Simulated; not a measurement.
# Au (Im-3m): further runs

One crystal, Au, is run at these levels: PBEsol; tasks: single point, equation of state.

All numbers are computed with an electronic-structure code; they aren't measurements. Logs are shortened: lines on timing, memory, paths and dates and some standing lists are left out, and cuts for length are marked.

## Step 1: The crystal as given

It takes space group Im-3m (No. 229, cubic). Conventional cell: a = 3.315 Å, b = 3.315 Å, c = 3.315 Å, α = 90.00°, β = 90.00°, γ = 90.00°. Around Au (site symmetry m-3m) lie 8 Au at 2.87 Å.

This isn't the form of Au at room conditions, which is fcc.

## Step 2: Single point, PBEsol, 17.11 Å³/atom (volume scaled by 0.94)

Contents of input.yaml:

```yaml
crystal:
  lattice:
    - [-1.6234376908, 1.6234376908, 1.6234376908]
    - [1.6234376908, -1.6234376908, 1.6234376908]
    - [1.6234376908, 1.6234376908, -1.6234376908]
  atoms:
    - { symbol: Au, position: [0.0, 0.0, 0.0] }
hamiltonian:
  xc: pbesol
  pseudopotentials: { kind: paw }
kpoints:
  mp_grid: { grid: [11, 11, 11] }
scf:
  occupations: { method: fermi_dirac, width: 0.05 }
output:
  forces: true
  stress: true
  eigenvalues: true
  write_density: true
  write_potential: true
  elf: true
  volumetric_format: npy
```

Potentials or basis: built-in PAW.

Started as:

```sh
$ dft run input.yaml --threads 2 --pin off --max-ram 5632MiB --backend cpu --events-out ev --progress --plain --runs-dir out
```

Output:

```text
Warning: RAYON_NUM_THREADS=2 ignored (pool sized by the plan → 2); use --threads N
Engine: dft, aarch64-unknown-linux-gnu
Pseudopotentials: kind: paw
Pseudopotential: Au, paw, valence charge 19, recommended cutoff 420 eV (normal), Au.paw
Functional definition: PBEsol
  exchange = pbesol_x
  correlation = pbesol_c
Crystal: 1 atoms, lattice volume = 17.115 Å³
Basis set: ecut = 420 eV, 321 PW (Γ), exchange–correlation on 40×40×40 points (8 copies of the dense FFT grid, shifted against one another)
Bands: 14, of which v1, the nominal top of the filled ones, is band 10 counted from 1 (9 counted from 0)
Symmetry: 48 space group operations
Space group: Im-3m (ITA 229), of the structure as read, at distance tolerance 2.6e-5 Å
k-points: 56 of 1331
Non-local potential: Au, projectors of the file, l = 0: 3, l = 1: 2, l = 2: 2, l = 3: 1
PAW form: soft (Blöchl's): semilocal exchange-correlation on the pseudo side does not see the compensation charge
PAW frozen core: Au, regenerated for the run's functional, and the local potential with it (the file was generated under x = pbe(κ = 0.804, μ = 0.2195149727645171), c = pbe(β = 0.06672455060314922))
PAW one-centre angular grid: Au, 590 points (default); XC on 64 Gauss nodes
Initial density: superposition of atomic densities (neutral atoms: chi_scale 0, normalization atom), corrected by the library's trained network
Initial wavefunctions: pseudopotential atomic-orbital guess
Functional: x = pbesol(κ = 0.804, μ = 0.12345679012345678), c = pbesol(β = 0.046)
SCF iter   1: F=—  HF=-13007.073205 eV  |F-HF|=—  |Δ(HF+E_count)|=         —  Δρ=5.90e-3  dr2=5.46e-3  ethr=1.77e-3  ⟨swp⟩=4.5  Hψ=3965  notcnv=0
preconditioner: auto → Kerker (q_TF=auto, 2.776 Å⁻¹)  [metal: Δε(μ)=0.047 eV  Ē_g=16.113 eV  σ=0.050 eV  W_gap=0.23  n_scr=12 (ndim 8)  ℏωp=29.8 eV  f_vac=0.000  D(μ)=0.70/eV (n_scr^D=0)]
SCF iter   2: F=—  HF=-13007.072054 eV  |F-HF|=—  |Δ(HF+E_count)|=   1.15e-3  Δρ=2.54e-3  dr2=9.29e-4  ethr=2.87e-5  ⟨swp⟩=1.3  Hψ=1249  notcnv=0
SCF iter   3: F=—  HF=-13007.071813 eV  |F-HF|=—  |Δ(HF+E_count)|=   2.40e-4  Δρ=5.36e-4  dr2=2.10e-5  ethr=4.89e-6  ⟨swp⟩=2.2  Hψ=1013  notcnv=0
SCF iter   4: F=—  HF=-13007.071801 eV  |F-HF|=—  |Δ(HF+E_count)|=   1.26e-5  Δρ=7.08e-5  dr2=4.04e-7  ethr=1.11e-7  ⟨swp⟩=2.2  Hψ=1081  notcnv=0
iter 5 did not close the SCF: its close was put off for the readings that it lacked (scf_convergence_deferred on its scf_iter line)
SCF iter   5: F=-13007.071801 eV  HF=-13007.071801 eV  |F-HF|=2.78e-9  |Δ(HF+E_count)|=   1.05e-7  Δρ=1.17e-5  dr2=1.56e-8  ethr=2.13e-9  ⟨swp⟩=1.4  Hψ=813  notcnv=0
SCF iter   6: F=-13007.071801 eV  HF=-13007.071801 eV  |F-HF|=1.31e-10  |Δ(HF+E_count)|=   4.13e-9  Δρ=2.23e-6  dr2=4.77e-10  ethr=8.20e-11  ⟨swp⟩=5.6  Hψ=3935  notcnv=0
SCF 1 converged in 6 iterations: F = -13007.071801 eV  dr2 = 4.77e-10
SCF converged after 6 iterations
Free energy (F): -13007.071801 eV
Harris-Foulkes:  -13007.071801 eV  (|F-HF|=1.31e-10)
Internal energy: -13007.066394 eV  (E = F + TS)
E sigma→0 (E₀):  -13007.069097 eV
Entropy (-TS):   -0.005407 eV (-5.407 meV/atom)
Fermi energy:    20.179811 eV
--- Per-component energies (eV) ---
  E_band       = -212.463828
  E_kinetic    = 604.686406
  E_local      = -1711.716541  (includes V_loc(G=0)·N_el)
  E_nonlocal   = 77.563830
  E_hartree    = 727.609259
  E_xc         = -226.599495
  E_vxc        = -274.630134  (∫ρ·V_xc dr)
  E_paw        = -9565.700594  (= ΣΔE_a)
  E_vpaw       = -363.588085  (= ΣTr[D̂ρ^β])
  E_aug_tail   = 0.001387  (compensation charges beyond the density's cutoff)
  E_ewald      = -2913.220124
  E_core_change = 0.309479  (= ΣΔE_core)
  E_smearing   = -0.005407  (= −TS)
  E_closure    = -0.000000  (closes the sum)
  Σ components = -13007.071801   (vs F -13007.071801, Δ=0.00e0)
--- Forces (eV/Å), atoms counted from 1 ---
  atom   1  Au    -0.00000000     0.00000000     0.00000000
  max |Σ_I F_I| component: 1.36e-31 eV/Å
--- Stress (GPa, compression-positive) ---
       -0.264269       0.000000       0.000000
        0.000000      -0.264269      -0.000000
       -0.000000      -0.000000      -0.264269
  P = ⅓ Tr σ = -0.2643 GPa (-2.643 kbar)
--- Band table (eV; the first three rows and the last of 56) ---
  k-point 0: bands = ["-85.1590", "-36.4540", "-36.4540", "-36.4540", "10.4541", "15.5006", "15.5006", "15.5006", "17.4439", "17.4439", "36.7315", "36.7315", "36.7315", "44.5556"]
  k-point 1: bands = ["-85.1580", "-36.4720", "-36.4605", "-36.4538", "10.7568", "15.4039", "15.5072", "15.7161", "17.3322", "17.4513", "36.6567", "36.7813", "37.1179", "42.0637"]
  k-point 2: bands = ["-85.1552", "-36.5200", "-36.4780", "-36.4533", "11.5910", "15.1538", "15.5215", "16.3313", "17.1507", "17.4784", "35.0713", "36.2641", "38.1925", "40.2829"]
  k-point 55: bands = ["-85.1356", "-36.6241", "-36.6218", "-36.6218", "13.5960", "13.6213", "18.4166", "18.4166", "18.5350", "25.4448", "26.9504", "26.9504", "30.9205", "36.2113"]
```

It took 0.73 s on 2 threads of Arm Neoverse V1, shared host; peak memory 0.26 GiB.

Results:

* Free energy: -13007.0718 eV
* Pressure: -0.3 GPa
* Band gap on the k mesh: none (metal or under the smearing width)

Caveat: the PAW data sets come from PBE, with cores solved anew for the run's functional, which leaves a small shift of forces and pressure.

## Step 3: Single point, PBEsol, 17.48 Å³/atom (volume scaled by 0.96)

input.yaml, as its differences from that of step 2:

```diff
@@ -2,5 +2,5 @@
   lattice:
-    - [-1.6234376908, 1.6234376908, 1.6234376908]
-    - [1.6234376908, -1.6234376908, 1.6234376908]
-    - [1.6234376908, 1.6234376908, -1.6234376908]
+    - [-1.6348707273, 1.6348707273, 1.6348707273]
+    - [1.6348707273, -1.6348707273, 1.6348707273]
+    - [1.6348707273, 1.6348707273, -1.6348707273]
   atoms:
```

Potentials or basis: built-in PAW.

Started as:

```sh
$ dft run input.yaml --threads 2 --pin off --max-ram 5632MiB --backend cpu --events-out ev --progress --plain --runs-dir out
```

Run time: 0.73 s. Hardware: 2 threads of Arm Neoverse V1, shared host; peak memory 0.26 GiB.

It converged, with:

```yaml
Free_energy: -13007.0673 eV
Pressure: -3.6 GPa
Band_gap_on_the_k_mesh: none (metal or under the smearing width)
```

Caveat: the PAW data sets come from PBE, with cores solved anew for the run's functional, which leaves a small shift of forces and pressure.

## Step 4: Single point, PBEsol, 17.84 Å³/atom (volume scaled by 0.98)

Contents of input.yaml:

```yaml
crystal:
  lattice:
    - [-1.6461460541, 1.6461460541, 1.6461460541]
    - [1.6461460541, -1.6461460541, 1.6461460541]
    - [1.6461460541, 1.6461460541, -1.6461460541]
  atoms:
    - { symbol: Au, position: [0.0, 0.0, 0.0] }
hamiltonian:
  xc: pbesol
  pseudopotentials: { kind: paw }
kpoints:
  mp_grid: { grid: [11, 11, 11] }
scf:
  occupations: { method: fermi_dirac, width: 0.05 }
output:
  forces: true
  stress: true
  eigenvalues: true
```

Started as:

```sh
$ dft run input.yaml --threads 2 --pin off --max-ram 5632MiB --backend cpu --events-out ev --progress --plain --runs-dir out
```

Run time: 0.59 s. Hardware: 2 threads of Arm Neoverse V1, shared host; peak memory 0.26 GiB.

It converged, with:

```yaml
Free_energy: -13007.0559 eV
Pressure: -6.4 GPa
Band_gap_on_the_k_mesh: none (metal or under the smearing width)
```

Caveat: the PAW data sets come from PBE, with cores solved anew for the run's functional, which leaves a small shift of forces and pressure.

## Step 5: Single point, PBEsol, 18.21 Å³/atom

input.yaml, as its differences from that of step 4:

```diff
@@ -2,5 +2,5 @@
   lattice:
-    - [-1.6461460541, 1.6461460541, 1.6461460541]
-    - [1.6461460541, -1.6461460541, 1.6461460541]
-    - [1.6461460541, 1.6461460541, -1.6461460541]
+    - [-1.657269, 1.657269, 1.657269]
+    - [1.657269, -1.657269, 1.657269]
+    - [1.657269, 1.657269, -1.657269]
   atoms:
```

Started as:

```sh
$ dft run input.yaml --threads 2 --pin off --max-ram 5632MiB --backend cpu --events-out ev --progress --plain --runs-dir out
```

Run time: 0.6 s. Hardware: 2 threads of Arm Neoverse V1, shared host; peak memory 0.26 GiB.

It converged, with:

```yaml
Free_energy: -13007.0384 eV
Pressure: -8.9 GPa
Band_gap_on_the_k_mesh: none (metal or under the smearing width)
```

Caveat: the PAW data sets come from PBE, with cores solved anew for the run's functional, which leaves a small shift of forces and pressure.

## Step 6: Single point, PBEsol, 18.57 Å³/atom (volume scaled by 1.02)

input.yaml, as its differences from that of step 5:

```diff
@@ -2,5 +2,5 @@
   lattice:
-    - [-1.657269, 1.657269, 1.657269]
-    - [1.657269, -1.657269, 1.657269]
-    - [1.657269, 1.657269, -1.657269]
+    - [-1.6682446112, 1.6682446112, 1.6682446112]
+    - [1.6682446112, -1.6682446112, 1.6682446112]
+    - [1.6682446112, 1.6682446112, -1.6682446112]
   atoms:
```

Potentials or basis: built-in PAW.

Started as:

```sh
$ dft run input.yaml --threads 2 --pin off --max-ram 5632MiB --backend cpu --events-out ev --progress --plain --runs-dir out
```

It took 0.6 s on 2 threads of Arm Neoverse V1, shared host; peak memory 0.26 GiB.

The run converged. Its results:

* Free energy: -13007.0158 eV
* Pressure: -11.0 GPa
* Band gap on the k mesh: none (metal or under the smearing width)

Caveat: the PAW data sets come from PBE, with cores solved anew for the run's functional, which leaves a small shift of forces and pressure.

## Step 7: Single point, PBEsol, 18.94 Å³/atom (volume scaled by 1.04)

input.yaml, as its differences from that of step 6:

```diff
@@ -2,5 +2,5 @@
   lattice:
-    - [-1.6682446112, 1.6682446112, 1.6682446112]
-    - [1.6682446112, -1.6682446112, 1.6682446112]
-    - [1.6682446112, 1.6682446112, -1.6682446112]
+    - [-1.679077672, 1.679077672, 1.679077672]
+    - [1.679077672, -1.679077672, 1.679077672]
+    - [1.679077672, 1.679077672, -1.679077672]
   atoms:
```

Started as:

```sh
$ dft run input.yaml --threads 2 --pin off --max-ram 5632MiB --backend cpu --events-out ev --progress --plain --runs-dir out
```

Run time: 0.6 s. Hardware: 2 threads of Arm Neoverse V1, shared host; peak memory 0.26 GiB.

It converged, with:

```yaml
Free_energy: -13006.9886 eV
Pressure: -12.8 GPa
Band_gap_on_the_k_mesh: none (metal or under the smearing width)
```

Caveat: the PAW data sets come from PBE, with cores solved anew for the run's functional, which leaves a small shift of forces and pressure.

## Step 8: Single point, PBEsol, 19.30 Å³/atom (volume scaled by 1.06)

Contents of input.yaml:

```yaml
crystal:
  lattice:
    - [-1.6897727226, 1.6897727226, 1.6897727226]
    - [1.6897727226, -1.6897727226, 1.6897727226]
    - [1.6897727226, 1.6897727226, -1.6897727226]
  atoms:
    - { symbol: Au, position: [0.0, 0.0, 0.0] }
hamiltonian:
  xc: pbesol
  pseudopotentials: { kind: paw }
kpoints:
  mp_grid: { grid: [11, 11, 11] }
scf:
  occupations: { method: fermi_dirac, width: 0.05 }
output:
  forces: true
  stress: true
  eigenvalues: true
  write_density: true
  write_potential: true
  elf: true
  volumetric_format: npy
```

Started as:

```sh
$ dft run input.yaml --threads 2 --pin off --max-ram 5632MiB --backend cpu --events-out ev --progress --plain --runs-dir out
```

Run time: 0.74 s. Hardware: 2 threads of Arm Neoverse V1, shared host; peak memory 0.26 GiB.

Results (log left out):

* Free energy: -13006.9576 eV
* Pressure: -14.4 GPa
* Band gap on the k mesh: none (metal or under the smearing width)

Caveat: the PAW data sets come from PBE, with cores solved anew for the run's functional, which leaves a small shift of forces and pressure.

## Step 9: Equation of state, PBEsol

Potentials or basis: built-in PAW.

This step only gathers the single runs of the series.

Results:

```
Equilibrium volume : 17.09 Å³/atom (rough: see the caveat)
Bulk modulus       : 167 GPa (rough)
```

Energy against volume, from the lowest point:
| volume (Å³/atom) | energy (meV/atom) |
| --- | --- |
| 17.115 | 0.00 |
| 17.479 | 4.46 |
| 17.843 | 15.89 |
| 18.207 | 33.35 |
| 18.571 | 56.01 |
| 18.935 | 83.16 |
| 19.299 | 114.20 |

Caveat: the minimum lies near or beyond the end of the volumes run. Spin-orbit coupling is left out, which matters for the levels of Au.
